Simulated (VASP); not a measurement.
# SiO2 (Cristobalite) (P4_12_12) in VASP: further runs

Runs on SiO2 (Cristobalite). Level: LDA. Tasks: single point.

Everything below comes from runs of VASP 6.6.1. Logs are shortened: lines on timing, memory, paths and dates and some standing lists are left out, and cuts for length are marked.

## Step 1: The undisturbed crystal

The structure is tetragonal, space group P4_12_12 (No. 92). The conventional cell has a = 4.982 Å, b = 4.982 Å, c = 6.963 Å, α = 90.00°, β = 90.00°, γ = 90.00°. Si (site symmetry 2) has 4 O at 1.60 to 1.61 Å as nearest neighbours. O (site symmetry 1) has 2 Si at 1.60 to 1.61 Å as nearest neighbours.

## Step 2: Single point, LDA

INCAR reads:

```
PREC = Accurate
ENCUT = 460
EDIFF = 0.01
ISMEAR = 0
SIGMA = 0.05
LREAL = F
LASPH = T
NELM = 100
ALGO = Normal
ISIF = 2
LWAVE = F
LCHARG = F
NBANDS = 44
ADDGRID = F
```

KPOINTS reads:

```
regular mesh
0
Gamma
  4 4 3
```

POSCAR reads:

```
SiO2
1.0
    4.9820000000      0.0000000000      0.0000000000
    0.0000000000      4.9820000000      0.0000000000
    0.0000000000      0.0000000000      6.9630000000
Si O
4 8
Direct
    0.8162370000      0.1987920000      0.7572000000
    0.7005220000      0.7109030000      0.5028880000
    0.2071490000      0.8124350000      0.2540460000
    0.2793880000      0.3013810000      0.0012930000
    0.1062280000      0.2356920000      0.8285720000
    0.2457680000      0.6138920000      0.0467340000
    0.9023310000      0.7890350000      0.3380620000
    0.7338070000      0.3990410000      0.5768160000
    0.6104800000      0.2399460000      0.9270160000
    0.7397700000      0.8992420000      0.6859670000
    0.3953390000      0.7429820000      0.4416650000
    0.2330260000      0.0997750000      0.1726810000
```

Potentials or basis: VASP PAW LDA potentials, release 64 (Si, O).

The run is started by

```
> cat potpaw_LDA.64/Si/POTCAR potpaw_LDA.64/O/POTCAR > POTCAR
> mpirun -np 1 vasp_std > vasp.out
```

OUTCAR:

```text
PREC = Accurate
   ENCUT = 460
   EDIFF = 0.01
   ISMEAR = 0
   LREAL = F
   LASPH = T
   NELM = 100
   ISIF = 2

 Found     26 irreducible k-points:

 Following reciprocal coordinates:
            Coordinates               Weight
  0.000000  0.000000  0.000000      1.000000
  0.250000  0.000000  0.000000      2.000000
  0.000000  0.250000  0.000000      2.000000
  0.500000  0.000000  0.000000      1.000000
  0.000000  0.500000  0.000000      1.000000
  0.250000  0.250000  0.000000      2.000000
   k-points           NKPTS =     26   k-points in BZ     NKDIM =     26   number of bands    NBANDS=     44
   number of dos      NEDOS =    301   number of ions     NIONS =     12
   total plane-waves  NPLWV =  64800
   dimension x,y,z NGX =    36 NGY =   36 NGZ =   50
   dimension x,y,z NGXF=    72 NGYF=   72 NGZF=  100
   ions per type =               4   8
   NGX,Y,Z   is equivalent  to a cutoff of  12.01, 12.01, 11.94 a.u.
   NGXF,Y,Z  is equivalent  to a cutoff of  24.03, 24.03, 23.88 a.u.
 SYSTEM =  unknown system
   PREC   = accura    normal or accurate (medium, high low for compatibility)
   ISTART =      0    job   : 0-new  1-cont  2-samecut
   ICHARG =      2    charge: 1-file 2-atom 10-const
   ISPIN  =      1    spin polarized calculation?
   LNONCOLLINEAR =      F non collinear calculations
   LSORBIT =      F    spin-orbit coupling
   LASPH  =      T    aspherical Exc in radial PAW
   ENCUT  =  460.0 eV  33.81 Ry    5.81 a.u.   8.71  8.71 12.18*2*pi/ulx,y,z
   NELM   =    100;   NELMIN=  2; NELMDL= -5     # of ELM steps
   EDIFF  = 0.1E-01   stopping-criterion for ELM
   LREAL  =      F    real-space projection
   EDIFFG = 0.1E+00   stopping-criterion for IOM
   NSW    =      0    number of steps for IOM
   IBRION =     -1    ionic relax: 0-MD 1-quasi-New 2-CG
   NFREE  =      0    steps in history (QN), initial steepest desc. (CG)
   ISIF   =      2    stress and relaxation
   ISYM   =      2    0-nonsym 1-usesym 2-fastsym
   POTIM  = 0.5000    time-step for ionic-motion
   TEBEG  =    0.0;   TEEND  =   0.0 temperature during run
   PSTRESS=    0.0 pullay stress
   NELECT =      64.0000    total number of electrons
   NUPDOWN=      -1.0000    fix difference up-down
   EMIN   =  10.00;   EMAX   =-10.00  energy-range for DOS
   EFERMI =   0.00;   METHOD = LEGACY
   ISMEAR =     0;   SIGMA  =   0.05  broadening in eV -4-tet -1-fermi 0-gaus
   EFERMI_NEDOS =   21; number of points for ismear=-14 and -15
   IALGO  =     38    algorithm
   IMIX   =      4    mixing-type and parameters
     AMIX     =   0.40;   BMIX     =  1.00
     AMIX_MAG =   1.60;   BMIX_MAG =  1.00
  volume/ion in A,a.u.               =      14.40        97.19
  Fermi-wavevector in a.u.,A,eV,Ry     =   1.175620  2.221599 18.804365  1.382082
  Thomas-Fermi vector in A             =   2.311997
   LORBIT       =      0    0 simple, 1 ext, 2 COOP (PROOUT), +10 PAW based schemes
   GGA     = CA    functional components
   LHFCALC =     F    Hartree Fock is set to
   AEXX    =    0.0000 exact exchange contribution
   IVDW    =     0    specifies the selected vdW correction
   LEPSILON=     F    determine dielectric tensor
   LRPA    =     F    only Hartree local field effects (RPA)
 non-spin polarized calculation
 Gauss-broadening in eV      SIGMA  =   0.05
  energy-cutoff  :      460.00
  volume of cell :      172.82
 maximum number of plane-waves:      3916
 NGX is ok and might be reduce to    36
   NGX = 17   NGY = 17   NGZ = 25

 number of electron      64.0000002 magnetization

 Free energy of the ion-electron system (eV)
  ---------------------------------------------------
  ext. energy  EPLUGINS =         0.00000000
  ---------------------------------------------------
  free energy    TOTEN  =      -102.38698843 eV

  energy without entropy =     -102.38698843  energy(sigma->0) =     -102.38698843

 E-fermi :   0.3095     XC(G=0):  -8.9805

 val. band max:        0.1010052265   @ k =   0.0000   0.0000   0.0000
 cond. band min:       5.1023959735   @ k =   0.0000   0.0000   0.0000
 fundamental gap:      5.0013907470
 Fermi energy:         0.3094704287

 k-point     1 :       0.0000    0.0000    0.0000
  band No.  band energies     occupation
      1     -19.6877      2.00000
      2     -18.9042      2.00000
      3     -18.5706      2.00000
      4     -17.5214      2.00000
      5     -17.4254      2.00000
      6     -17.2598      2.00000
[... 36 lines left out ...]
     43      10.8285      0.00000
     44      11.1522      0.00000

 k-point     2 :       0.2500    0.0000    0.0000
  band No.  band energies     occupation
      1     -19.5998      2.00000
      2     -18.8500      2.00000
      3     -18.5742      2.00000
      4     -17.7127      2.00000
      5     -17.4417      2.00000
      6     -17.2519      2.00000
[... 36 lines left out ...]
     43      10.7957      0.00000
     44      11.1017      0.00000

 k-point     3 :       0.0000    0.2500    0.0000
  band No.  band energies     occupation
      1     -19.5964      2.00000
      2     -18.9749      2.00000
      3     -18.4876      2.00000
      4     -17.5206      2.00000
      5     -17.4219      2.00000
      6     -17.3271      2.00000
[... 36 lines left out ...]
     43      10.8164      0.00000
     44      11.0956      0.00000

 k-point     4 :       0.5000    0.0000    0.0000
  band No.  band energies     occupation
      1     -19.4887      2.00000
      2     -18.8613      2.00000
      3     -18.4913      2.00000
      4     -17.9113      2.00000
      5     -17.5050      2.00000
      6     -17.2386      2.00000
[... 36 lines left out ...]
     43      10.7106      0.00000
     44      10.7375      0.00000

 k-point     5 :       0.0000    0.5000    0.0000
  band No.  band energies     occupation
      1     -19.4679      2.00000
      2     -19.0823      2.00000
      3     -18.3937      2.00000
      4     -17.5279      2.00000
      5     -17.4146      2.00000
      6     -17.3753      2.00000
[... 36 lines left out ...]
     43      10.5516      0.00000
     44      10.9867      0.00000

 k-point     6 :       0.2500    0.2500    0.0000
  band No.  band energies     occupation
      1     -19.5127      2.00000
      2     -18.8700      2.00000
      3     -18.5434      2.00000
      4     -17.6872      2.00000
      5     -17.4860      2.00000
      6     -17.3161      2.00000
[... 36 lines left out ...]
     43      10.7564      0.00000
     44      11.1616      0.00000

 [... further k-points ...]
[... 5 lines left out ...]
  --------------------------------------------------------------------------------------
  -------------------------------------------------------------------------------------
  Total        1.8488837      0.5520051      1.2710205      3.4853358     -0.1382313      4.2020935
  in kB       17.1402178      5.1174059     11.7830930     32.3110722     -1.2814834     38.9558289
  external PRESSURE =      11.3469056 kB  Pullay stress =       0.0000000 kB

 VOLUME and BASIS-vectors are now :
 -----------------------------------------------------------------------------
  energy-cutoff  :      460.00
  volume of cell :      172.82
      direct lattice vectors                 reciprocal lattice vectors
     4.982000000  0.000000000  0.000000000     0.200722601  0.000000000  0.000000000
     0.000000000  4.982000000  0.000000000     0.000000000  0.200722601  0.000000000
     0.000000000  0.000000000  6.963000000     0.000000000  0.000000000  0.143616257

 POSITION                                       TOTAL-FORCE (eV/Angst)
 -----------------------------------------------------------------------------------
      4.06649      0.99038      5.27238        -4.110304      0.005861     -2.371577
      3.49000      3.54172      3.50161         0.466423     -1.678401      2.097160
      1.03202      4.04755      1.76892        -0.634689     -3.388049     -0.184830
      1.39191      1.50148      0.00900         5.921806      0.672604      0.429582
      0.52923      1.17422      5.76935         0.064458     -0.725038     -2.390750
      1.22442      3.05841      0.32541        -0.225992      1.544476      3.300308
      4.49541      3.93097      2.35393         1.172448     -0.118545     -1.484131
      3.65583      1.98802      4.01637         0.745201      0.281280      0.092625
      3.04141      1.19541      6.45481        -3.027630      1.212337      2.296203
      3.68553      4.48002      4.77639         0.982783      0.235406      0.089330
      1.96958      3.70154      3.07531        -1.599510      0.300595     -2.304615
      1.16094      0.49708      1.20238         0.245007      1.657475      0.430694
 -----------------------------------------------------------------------------------
    total drift:                               -0.007809      0.026038      0.004018

  FREE ENERGIE OF THE ION-ELECTRON SYSTEM (eV)
  ---------------------------------------------------
  free  energy   TOTEN  =      -102.3869884296 eV

  energy  without entropy=     -102.3869884296  energy(sigma->0) =     -102.38698843
```

It took 64 s on 1 thread of Intel Xeon 6975P-C (Granite Rapids), shared host; peak memory 0.26 GiB.

These settings aren't checked as converged: the numbers below hold their error.

What came out:

| Property | Result |
| --- | --- |
| Free energy | -102.3870 eV |
| Pressure | 1.1 GPa |
| Largest force | 5.975 eV/Å |
| Band gap on the k mesh | 5.00 eV, direct |

Caveat: the cutoff is under 1.25 times the usual one of these potentials, so pressure, stress and relaxed cells hold a basis-set (Pulay) error; the cell was measured hot, at 340 K.

## Step 3: Single point, LDA

Changes to INCAR since step 2:

```diff
@@ -2,3 +2,3 @@
 ENCUT = 460
-EDIFF = 0.01
+EDIFF = 1E-4
 ISMEAR = 0
```

KPOINTS is that of step 2.

POSCAR is that of step 2.

Potentials or basis: VASP PAW LDA potentials, release 64 (Si, O).

The run is started by

```
> cat potpaw_LDA.64/Si/POTCAR potpaw_LDA.64/O/POTCAR > POTCAR
> mpirun -np 1 vasp_std > vasp.out
```

OUTCAR:

```text
PREC = Accurate
   ENCUT = 460
   EDIFF = 1E-4
   ISMEAR = 0
   LREAL = F
   LASPH = T
   NELM = 100
   ISIF = 2

 Found     26 irreducible k-points:

 Following reciprocal coordinates:
            Coordinates               Weight
  0.000000  0.000000  0.000000      1.000000
  0.250000  0.000000  0.000000      2.000000
  0.000000  0.250000  0.000000      2.000000
  0.500000  0.000000  0.000000      1.000000
  0.000000  0.500000  0.000000      1.000000
  0.250000  0.250000  0.000000      2.000000
   k-points           NKPTS =     26   k-points in BZ     NKDIM =     26   number of bands    NBANDS=     44
   number of dos      NEDOS =    301   number of ions     NIONS =     12
   total plane-waves  NPLWV =  64800
   dimension x,y,z NGX =    36 NGY =   36 NGZ =   50
   dimension x,y,z NGXF=    72 NGYF=   72 NGZF=  100
   ions per type =               4   8
   NGX,Y,Z   is equivalent  to a cutoff of  12.01, 12.01, 11.94 a.u.
   NGXF,Y,Z  is equivalent  to a cutoff of  24.03, 24.03, 23.88 a.u.
 SYSTEM =  unknown system
   PREC   = accura    normal or accurate (medium, high low for compatibility)
[... 66 lines left out ...]
  band No.  band energies     occupation
      1     -19.6816      2.00000
      2     -18.8986      2.00000
      3     -18.5661      2.00000
      4     -17.5153      2.00000
      5     -17.4239      2.00000
      6     -17.2535      2.00000
[... 271 lines left out ...]
     43      10.7659      0.00000
     44      11.1670      0.00000

 [... further k-points ...]
[... 5 lines left out ...]
  --------------------------------------------------------------------------------------
  -------------------------------------------------------------------------------------
  Total        1.7999458      0.4759153      1.1888617      3.4982338     -0.1557787      4.2038326
  in kB       16.6865348      4.4120093     11.0214334     32.4306440     -1.4441583     38.9719513
  external PRESSURE =      10.7066592 kB  Pullay stress =       0.0000000 kB

 VOLUME and BASIS-vectors are now :
 -----------------------------------------------------------------------------
  energy-cutoff  :      460.00
  volume of cell :      172.82
      direct lattice vectors                 reciprocal lattice vectors
     4.982000000  0.000000000  0.000000000     0.200722601  0.000000000  0.000000000
     0.000000000  4.982000000  0.000000000     0.000000000  0.200722601  0.000000000
     0.000000000  0.000000000  6.963000000     0.000000000  0.000000000  0.143616257

 POSITION                                       TOTAL-FORCE (eV/Angst)
 -----------------------------------------------------------------------------------
      4.06649      0.99038      5.27238        -4.118566      0.006871     -2.366411
      3.49000      3.54172      3.50161         0.464082     -1.674769      2.107145
      1.03202      4.04755      1.76892        -0.635381     -3.385053     -0.185757
      1.39191      1.50148      0.00900         5.922378      0.680916      0.419811
      0.52923      1.17422      5.76935         0.069097     -0.719787     -2.388188
      1.22442      3.05841      0.32541        -0.225850      1.520814      3.312622
      4.49541      3.93097      2.35393         1.160570     -0.118241     -1.483648
      3.65583      1.98802      4.01637         0.741998      0.284851      0.088789
      3.04141      1.19541      6.45481        -3.013405      1.215129      2.282280
      3.68553      4.48002      4.77639         0.980106      0.231751      0.086518
      1.96958      3.70154      3.07531        -1.585522      0.302334     -2.308574
      1.16094      0.49708      1.20238         0.240493      1.655183      0.435413
 -----------------------------------------------------------------------------------
    total drift:                                0.005384      0.000310      0.006934

  FREE ENERGIE OF THE ION-ELECTRON SYSTEM (eV)
  ---------------------------------------------------
  free  energy   TOTEN  =      -102.3874489046 eV

  energy  without entropy=     -102.3874489046  energy(sigma->0) =     -102.38744890
```

OSZICAR:

```text
N       E                     dE             d eps       ncg     rms          rms(c)
DAV:   1     0.368684240963E+03    0.36868E+03   -0.30799E+04  2296   0.120E+03
DAV:   2    -0.872563367790E+02   -0.45594E+03   -0.44251E+03  2880   0.300E+02
DAV:   3    -0.116018245165E+03   -0.28762E+02   -0.28626E+02  2776   0.809E+01
DAV:   4    -0.116394783784E+03   -0.37654E+00   -0.37583E+00  2864   0.102E+01
DAV:   5    -0.116401627496E+03   -0.68437E-02   -0.68391E-02  2808   0.134E+00    0.306E+01
DAV:   6    -0.102806817952E+03    0.13595E+02   -0.51298E+01  2672   0.328E+01    0.155E+01
DAV:   7    -0.102540367223E+03    0.26645E+00   -0.15170E+00  2696   0.574E+00    0.527E+00
DAV:   8    -0.102411648262E+03    0.12872E+00   -0.10448E-01  2856   0.197E+00    0.217E+00
DAV:   9    -0.102386681398E+03    0.24967E-01   -0.39358E-02  2904   0.123E+00    0.339E-01
DAV:  10    -0.102387020437E+03   -0.33904E-03   -0.31224E-03  2744   0.375E-01    0.207E-01
DAV:  11    -0.102387447014E+03   -0.42658E-03   -0.11359E-03  2664   0.196E-01    0.861E-02
DAV:  12    -0.102387448905E+03   -0.18909E-05   -0.14374E-04  1896   0.108E-01
   1 F= -.10238745E+03 E0= -.10238745E+03  d E =-.395625E-18
```

stdout:

```text
POSCAR found type information on POSCAR SiO
 POSCAR found :  2 types and      12 ions
 scaLAPACK will be used
 LDA part: xc-table for (Slater(with rela. corr.)+CA(PZ))
 , standard interpolation
 POSCAR, INCAR and KPOINTS ok, starting setup
 FFT: planning ... GRIDC
 FFT: planning ... GRID_SOFT
 FFT: planning ... GRID
 WAVECAR not read
 entering main loop
```

It took 66 s on 1 thread of Intel Xeon 6975P-C (Granite Rapids), shared host; peak memory 0.26 GiB.

The run converged, but some of its settings lie outside the range that counts as converged, so its numbers aren't taken as properties of the crystal.

What came out:

* Free energy: -102.3874 eV
* Pressure: 1.1 GPa
* Largest force: 5.976 eV/Å
* Band gap on the k mesh: 5.01 eV, direct

Caveat: the cutoff is under 1.25 times the usual one of these potentials, so pressure, stress and relaxed cells hold a basis-set (Pulay) error; the cell was measured hot, at 340 K.

## Step 4: Single point, LDA

Changes to INCAR since step 3:

```diff
@@ -2,3 +2,3 @@
 ENCUT = 460
-EDIFF = 1E-4
+EDIFF = 1E-6
 ISMEAR = 0
```

KPOINTS is that of step 3.

POSCAR is that of step 3.

The run is started by

```
> cat potpaw_LDA.64/Si/POTCAR potpaw_LDA.64/O/POTCAR > POTCAR
> mpirun -np 1 vasp_std > vasp.out
```

It took 69 s on 1 thread of Intel Xeon 6975P-C (Granite Rapids), shared host; peak memory 0.26 GiB.

The run converged, but some of its settings lie outside the range that counts as converged, so its numbers aren't taken as properties of the crystal.

What came out:

```yaml
Free_energy: -102.3875 eV
Pressure: 1.1 GPa
Largest_force: 5.976 eV/Å
Band_gap_on_the_k_mesh: 5.01 eV, direct
```

Caveat: the cutoff is under 1.25 times the usual one of these potentials, so pressure, stress and relaxed cells hold a basis-set (Pulay) error; the cell was measured hot, at 340 K.

## Step 5: The reference run

An earlier run on the cell as given: functional PBE; potentials or basis VASP PAW PBE potentials, release 64 (Si, O); cutoff 520 eV; k mesh 6 × 6 × 4; occupations fermi-dirac, width 0.05 eV; no spin polarisation.

* Pressure: 6.4 GPa
* Largest force: 0.405 eV/Å
* Band gap on the k mesh: 5.76 eV, direct
